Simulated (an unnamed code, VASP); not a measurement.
# Zn15CuO16 (Cu on a Zn site in ZnO) in two plane-wave programs, part 2 of 2

Wanted: the spread between two codes on one cell, functional and k mesh. The cell is taken from a series of runs on this material, whose earlier steps may have relaxed, scaled, displaced or heated it; both programs get it as it stands.

VASP 6.6.1 and the unnamed code.

So far: Set-up; the unnamed code: single point, HSE06.

In doubt: the hybrid run may have settled on a false gap or state (step 2), so the values of those runs are not to be relied on.

**3. VASP: single point, HSE06**

Level of this step: HSE06, spin-polarised from a ferromagnetic start; plane waves and PAW (Zn, O, Cu) (VASP).

The same cell, functional, mesh and smearing now go to VASP, with its own data sets.

Lines of VASP's logs that name or quote its potential files are left out.

The run reads the wave functions of an earlier VASP run, which isn't shown here.

File INCAR:

```
SYSTEM = Zn15CuO16
PREC = Accurate
ENCUT = 520
EDIFF = 1E-06
NELM = 100
ISMEAR = -1
SIGMA = 0.01
LREAL = Auto
ALGO = Normal
LHFCALC = .TRUE.
AEXX = 0.25
GGA = PE
HFSCREEN = 0.208
LASPH = .TRUE.
NBANDS = 166
ISPIN = 2
MAGMOM = 0 -0 0 0 0 -0 0 0 -0 -0 0.01 0 0 0 0 -0 0.13 -0 0 -0 0.05 0.01 0 -0 -0 -0 -0 -0 0.06 -0 0 0.73
LMAXMIX = 4
PRECFOCK = Fast
LORBIT = 11
LWAVE = .FALSE.
LCHARG = .FALSE.
ISIF = 2
NUPDOWN = 1
```

File POSCAR:

```
Zn15CuO16
1.0
    6.5590399409      0.0000000000      0.0000000000
   -3.2795199705      5.6802952133      0.0000000000
    0.0000000000      0.0000000000     10.5865021122
Zn O Cu
15 16 1
Direct
    0.1664052665      0.3355388821      0.2507236977
    0.3332613814      0.1665501164      0.9999754670
    0.1676434882      0.3310941543      0.7502091137
    0.3318250649      0.1667863024      0.4999406544
    0.1656810051      0.8345845929      0.2494745119
    0.3336999840      0.6663656559      0.9994461692
    0.1693313654      0.8307775822      0.7491621727
    0.6656975882      0.3344599103      0.2500148449
    0.8332207344      0.1667969024      0.0006290342
    0.6674881859      0.3328431963      0.7501980372
    0.8314452764      0.1688886977      0.5007449709
    0.6644478404      0.8337791801      0.2508165515
    0.8336575327      0.6669755345      0.0000118076
    0.6691656530      0.8325465229      0.7501343082
    0.8335484423      0.6686791073      0.4999049400
    0.3326309932      0.1687490447      0.1895022760
    0.1643907367      0.3350531246      0.4408292098
    0.3341499061      0.1645922277      0.6893541272
    0.1661595525      0.3325472186      0.9398232066
    0.3324643815      0.6676893477      0.1890111914
    0.1639645393      0.8364216828      0.4374336345
    0.3366870873      0.6635173486      0.6909650962
    0.1670815411      0.8331838491      0.9391157873
    0.8326165952      0.1675347752      0.1904280970
    0.6651704831      0.3351470581      0.4398184230
    0.8341845541      0.1660643588      0.6898304161
    0.6667693295      0.3334116567      0.9397014397
    0.8314177021      0.6676770405      0.1895807765
    0.6651177432      0.8359129179      0.4408697009
    0.8356234498      0.6660575800      0.6893545660
    0.6674754968      0.8338934999      0.9397955612
    0.3325884067      0.6675467254      0.5005786957
```

File KPOINTS:

```
Automatic mesh
0
Gamma
1 1 1
0 0 0
```

The projector-augmented-wave data sets are Zn, O and Cu (PBE family, release 64).

The run is started by

```
> export OMP_NUM_THREADS=3
> mpirun -np 1 vasp_gam
```

Numbers of over 12 decimals in the logs are rounded to 6 here.

The program printed:

```text
[banner, memory and clock lines left out]
running    1 mpi-ranks, on    1 nodes
[...]
Offloading initialized ...    1 GPUs detected
[...]
LDA part: xc-table for (Slater+PW92), standard interpolation
 found WAVECAR, reading the header
 POSCAR, INCAR and KPOINTS ok, starting setup
[...]
reading WAVECAR
 the WAVECAR file was read successfully
 initial charge from wavefunction
 entering main loop
       N       E                     dE             d eps       ncg     rms          rms(c)
DAV:   1    -0.177202726098E+03   -0.17720E+03   -0.11803E+01   936   0.441E+01    0.725E+00
DAV:   2    -0.177783447554E+03   -0.58072E+00   -0.53424E+00   856   0.174E+01    0.322E+00
DAV:   3    -0.177796736196E+03   -0.13289E-01   -0.68541E-01   984   0.121E+01    0.174E+00
DAV:   4    -0.177786802512E+03    0.99337E-02   -0.25743E-01  1024   0.426E+00    0.106E+00
[...]
DAV:  76    -0.177780282747E+03   -0.10687E-05   -0.10016E-06   448   0.764E-03    0.535E-03
DAV:  77    -0.177780283816E+03   -0.10689E-05   -0.11082E-06   440   0.772E-03    0.528E-03
DAV:  78    -0.177780284795E+03   -0.97886E-06   -0.35239E-07   400   0.803E-03
   1 F= -.17778028E+03 E0= -.17778028E+03  d E =-.355466E-11  mag=     1.0000
```

OUTCAR, selected parts (step 3):

```text
  Total       -3.1515088     -1.8440985    -13.4090638     -1.0997451      0.2575290      0.2897805
  in kB      -12.8016349     -7.4908487    -54.4684939     -4.4672365      1.0460995      1.1771072
  external PRESSURE =     -24.9203259 kB  Pullay stress =       0.0000000 kB

 POSITION                                       TOTAL-FORCE (eV/Angst)
 -----------------------------------------------------------------------------------
     -0.00895      1.90596      2.65429        -0.008901     -0.028349      0.104461
      1.63967      0.94605     10.58624        -0.007037     -0.015323      0.100309
      0.01375      1.88071      7.94209         0.011049      0.044215      0.116187
      1.62947      0.94740      5.29262        -0.053644      0.041998      0.147558
     -1.65033      4.74069      2.64106        -0.002161      0.001763      0.045709
      0.00339      3.78515     10.58064        -0.006033      0.004709      0.076724
     -1.61390      4.71906      7.93101         0.048169      0.008190      0.168407
      3.26947      1.89983      2.64678        -0.003697     -0.002835      0.087519
      4.91811      0.94746      0.00666         0.013818     -0.007679      0.095285
      3.28652      1.89065      7.94197        -0.011751     -0.019252      0.120544
      4.89961      0.95934      5.30114         0.028204      0.108546      0.171270
      1.62374      4.73611      2.65527         0.005721      0.013230     -0.075426
      3.28063      3.78862      0.00013         0.008847      0.013145      0.093253
      1.65873      4.72911      7.94130        -0.059080     -0.011142      0.139512
[...]
-----------------------------------------------------------------------------------
    total drift:                               -0.010398      0.008322     -0.002587

  FREE ENERGIE OF THE ION-ELECTRON SYSTEM (eV)
  ---------------------------------------------------
  free  energy   TOTEN  =      -177.7802847950 eV

  energy  without entropy=     -177.7802847949  energy(sigma->0) =     -177.78028479

 magnetization (x)
# of ion       s       p       d       tot
------------------------------------------
    1       -0.000  -0.000   0.000  -0.001
    2       -0.000  -0.000   0.000  -0.000
    3       -0.000   0.000   0.000   0.001
    4       -0.001  -0.001   0.001  -0.000
    5       -0.000  -0.000   0.000  -0.000
    6       -0.000  -0.000  -0.000  -0.000
    7       -0.000   0.000   0.000   0.000
    8        0.000   0.000   0.000   0.000
    9       -0.000  -0.000  -0.000  -0.000
   10       -0.000  -0.000  -0.000  -0.000
   11       -0.003  -0.002   0.008   0.003
   12       -0.001  -0.001   0.001  -0.001
   13       -0.000  -0.000  -0.000  -0.000
[...]
--------------------------------------------------
tot         -0.002   0.246   0.736   0.980

[... 3 further parts left out ...]
[key lines of the parts left out:]
E-fermi :   0.3279
```

The cell holds one magnetic atom, so no antiferromagnetic order fits into it.

**4. Comparison**

Known differences besides the potentials themselves: exact exchange at q = 0 is treated differently, which shows on coarse meshes; VASP keeps PBE cores, the unnamed code makes them for the functional; the data sets hold 295 valence electrons in the unnamed code (on its default PAW (the set named soft_2) files) and 287 in VASP; the cutoff is 420 eV in the unnamed code and 520 eV in VASP (PREC = Accurate, projectors in real space); VASP takes a coarser grid for exact exchange (PRECFOCK = Fast); site moments are counted in spheres of each program's own size. Total energies have different zeros and are not compared.

Both answers:

| quantity | unnamed code | VASP | difference |
| --- | --- | --- | --- |
| total moment, fixed by the input (μB) | 1.00 | 1.00 | 0.00 |
| moment on Cu32 (μB) | 0.73 | 0.73 | 0.00 |
| moment on O29 (μB) | 0.06 | 0.13 | -0.08 |
| moment on O17 (μB) | 0.14 | 0.06 | +0.07 |

Forces on 7 of the 32 atoms, those with the largest forces and the largest differences (eV/Å; atoms numbered as in POSCAR):

| atom | unnamed code x, y, z | VASP x, y, z |
| --- | --- | --- |
| Zn4 | 0.066, -0.011, 0.165 | -0.054, 0.042, 0.148 |
| Zn11 | -0.078, -0.081, 0.163 | 0.028, 0.109, 0.171 |
| Zn15 | -0.069, 0.016, 0.140 | 0.053, -0.053, 0.170 |
| O17 | 0.101, 0.752, 0.068 | 0.211, -0.096, -0.193 |
| O22 | -0.156, 0.114, 0.171 | -0.192, 0.085, 0.166 |
| O29 | 0.237, -0.089, -0.203 | -0.589, -0.485, 0.059 |
| Cu32 | -0.060, -0.633, -0.348 | 0.513, 0.320, -0.365 |

The forces differ by 181 meV/Å r.m.s., which is 137.9 % of the r.m.s. force of 0.131 eV/Å (both taken over all components).

**5. Summary of results**

```yaml
r_m_s_force_difference_single_point_hse06: 181 meV/Å
```

The r.m.s. force difference is 181 meV/Å (single point, HSE06), beyond the 12 meV/Å picked in this series as the mark of a large difference. The data sets hold unlike numbers of valence electrons (295 in the unnamed code and 287 in VASP), so part of the differences may come from the potentials. What causes the difference of the single point, HSE06 pair stays open here. Such differences can come from data sets, numerical settings and the points named under the comparisons, not from the functional's error against experiment.

[Lines on the potential files, build, host, timing and source positions are cut from VASP's logs without a mark.]

[Logs are printed without paths, hosts, clocks, repeated set-up lines and the standing remarks that a program may print on its own settings, such as how far it seeks lower states.]

[Hosts, paths, dates, database ids (printed as entryN), source tags and the programs' standing remarks are cut or masked in the printed files.]

[VASP runs that did not converge can be left out without a line of their own.]
